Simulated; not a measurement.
## LaGaO3

**The experiment.** The Crystallography Open Database holds a cell as deposited of trigonal LaGaO3 (space group R-3c), temperature not stated (1999): a, c = 5.543, 13.433 Å, 11.91 Å³/atom.

Method: PBE, scalar-relativistic; no spin polarisation; PAW, 420 eV, 6×6×6 k-mesh, Gaussian smearing of 0.05 eV. The datasets are the program's generated set soft_2.

```cif
data_structure
_symmetry_space_group_name_H-M 'R-3c:H'
_symmetry_Int_Tables_number 167
_cell_length_a 5.5949
_cell_length_b 5.5949
_cell_length_c 13.4611
_cell_angle_alpha 90.000
_cell_angle_beta 90.000
_cell_angle_gamma 120.000
_cell_volume 364.92
loop_
_atom_site_label
_atom_site_type_symbol
_atom_site_symmetry_multiplicity
_atom_site_Wyckoff_symbol
_atom_site_fract_x
_atom_site_fract_y
_atom_site_fract_z
_atom_site_occupancy
La1 La 6 a 0.33333 0.66667 0.91667 1
Ga1 Ga 6 b 0.00000 0.00000 0.00000 1
O1 O 18 e 0.56884 0.00000 0.25000 1
```

The chain of runs began from a cell as deposited in COD, expanded in volume.

The cell above was scaled in volume, and shape and atoms were relaxed at each volume within its symmetry. Energies are counted from the cell above.

Cell and atoms are those of this level's equilibrium.

| V (Å³/atom) | ΔE (meV/atom) | P (GPa) | gap on the mesh (eV) |
| --- | --- | --- | --- |
| 11.49 | 20.7 | 10.4 | 3.95 |
| 11.68 | 10.6 | 7.3 | 3.78 |
| 11.92 | 2.6 | 3.4 | 3.56 |
| 12.16 | 0.0 | 0.0 | 3.36 |
| 12.41 | 2.3 | -3.0 | 3.16 |
| 12.65 | 9.1 | -5.8 | 2.97 |
| 13.02 | 26.4 | -9.3 | 2.71 |
| 13.38 | 51.0 | -12.3 | 2.46 |

What do the points give for the equilibrium volume, the bulk modulus and its pressure derivative (third-order Birch–Murnaghan)?

V0 = 12.16 Å³/atom, B0 = 161 GPa, B0′ = 4.8.

B0·V0 = 161.4 GPa × 12.16 Å³ = 12.25 eV/atom sets the scale: near the minimum ΔE ≈ ½ B0 V0 x², with x = V/V0 − 1, and a pressure of 1.6 GPa squeezes the volume by about 1 %. At the ends of the curve: x = −5.5 % predicts 18.5 meV/atom and the run gives 20.7; x = +10.0 % predicts 61.3 meV/atom and the run gives 51.0. The curve is steeper than the parabola on the compressed side and flatter on the expanded side: the bulk modulus rises with pressure.

**Comparison.** The computed cell (5.595, 13.461 Å, 12.16 Å³/atom) differs from the database's by +2.1 % in volume, about +0.7 % in length. PBE usually overestimates volumes by a few per cent.

Kohn–Sham gaps of semilocal functionals lie under measured ones, often by a third or more. Scalar-relativistic only: spin–orbit splittings of the heavy atoms' levels are missing.

Wall-clock times with 10 atoms in the input, where recorded: PBE fixed-volume relaxation (7 runs), 15 to 23 s each; PBE single point, 23 s. They ran on 4 threads of Arm Neoverse V1. Launch command: `dft run input.yaml --threads 4 --pin off --max-ram 8192MiB --backend cpu --events-out ev --progress --plain --runs-dir out`. This isn't a like-for-like benchmark. The hosts were shared, and the program was a development build.
